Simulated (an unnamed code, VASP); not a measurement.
One calculation of Hf2N, two programs

The input INCAR:

```
SYSTEM = Hf2N
ALGO = Normal
EDIFF = 1E-6
ENCUT = 520
GGA = PS
ISIF = 2
ISMEAR = 0
LASPH = .True.
LCHARG = .False.
LREAL = .False.
LWAVE = .False.
NBANDS = 34
NELM = 100
PREC = Accurate
SIGMA = 0.1
```

Contents of KPOINTS:

```
k-points
0
Gamma
  4 4 6
  0 0 0
```

POSCAR

```
Hf2N
1.0
    5.3693977654      0.0676091837     -0.0100803791
    0.0676091837      5.3410076941     -0.0219378807
   -0.0061511044     -0.0133866191      3.2797232594
Hf N
4 2
Direct
    0.3051421287      0.3155232424      0.0022894410
    0.7149827838      0.7047324257     -0.0067798012
    0.7914297399      0.2086445349      0.4845145773
    0.2056250317      0.8024808480      0.5019572923
    0.0025836130      0.0049123148     -0.0173675411
    0.5018637063      0.5025965176      0.5211968231
```

Input for the unnamed code:

```yaml
crystal:
  lattice:
    - [5.3693977654, 0.0676091837, -0.0100803791]
    - [0.0676091837, 5.3410076941, -0.0219378807]
    - [-0.0061511044, -0.0133866191, 3.2797232594]
  atoms:
    - { symbol: Hf, position: [0.3051421287, 0.3155232424, 0.002289441] }
    - { symbol: Hf, position: [0.7149827838, 0.7047324257, -0.0067798012] }
    - { symbol: Hf, position: [0.7914297399, 0.2086445349, 0.4845145773] }
    - { symbol: Hf, position: [0.2056250317, 0.802480848, 0.5019572923] }
    - { symbol: "N", position: [0.002583613, 0.0049123148, -0.0173675411] }
    - { symbol: "N", position: [0.5018637063, 0.5025965176, 0.5211968231] }
basis:
  ecutwfc: 420
kpoints:
  mp_grid: { grid: [4, 4, 6] }
hamiltonian:
  xc: pbesol
scf:
  occupations: { method: gaussian, width: 0.1 }
output:
  forces: true
  stress: true
  eigenvalues: true
```

Change from the starting cell: kmesh displaced: [4, 4, 6] Gamma-centred.

Alike in both runs: task single point; functional PBEsol; k mesh 4 × 4 × 6; occupations gaussian, width 0.1 eV; no spin polarisation.

```csv
,VASP,unnamed code
version,VASP 6.6.1,unnamed code
potentials or method,"VASP PAW PBE potentials, release 64 (Hf_pv, N)","scalar-relativistic, plane waves, PAW"
plane-wave cutoff (eV),520,420
valence electrons in the cell,50,114
```

```tsv
	VASP	unnamed code	unnamed code less VASP
gap on the k mesh at the Fermi level (eV)	none	none	-
pressure (GPa)	-7.2	-6.2	+0.99
largest component of the traceless stress (GPa)	3.32	3.34	+0.021
rms of the force components (eV/Å)	0.526	0.533	+0.0072
```

Atom by atom the forces differ by 0.009 eV/Å (rms over components). A gap of «none» marks a metal or a gap that the smearing closes. With one functional, cell and mesh, what is left measures potentials, basis and numerics. The two sets of potentials don't hold the same shells in valence.

Caveats: the PAW data sets were made with another functional, which shifts forces and pressure a little (VASP). The runs have no spin-orbit coupling, so splittings on Hf are missing.

Time and hardware:

- unnamed code: 43 s of wall time on 1 thread of an Arm Neoverse V1, started by `dft run input.yaml --threads 1 --pin off --max-ram 2560MiB --backend cpu --events-out ev --progress --plain --runs-dir out`.

Each time is that of a single run on a shared host, so it is rough. A time includes anything else that the run computed. The unnamed code was a development build.
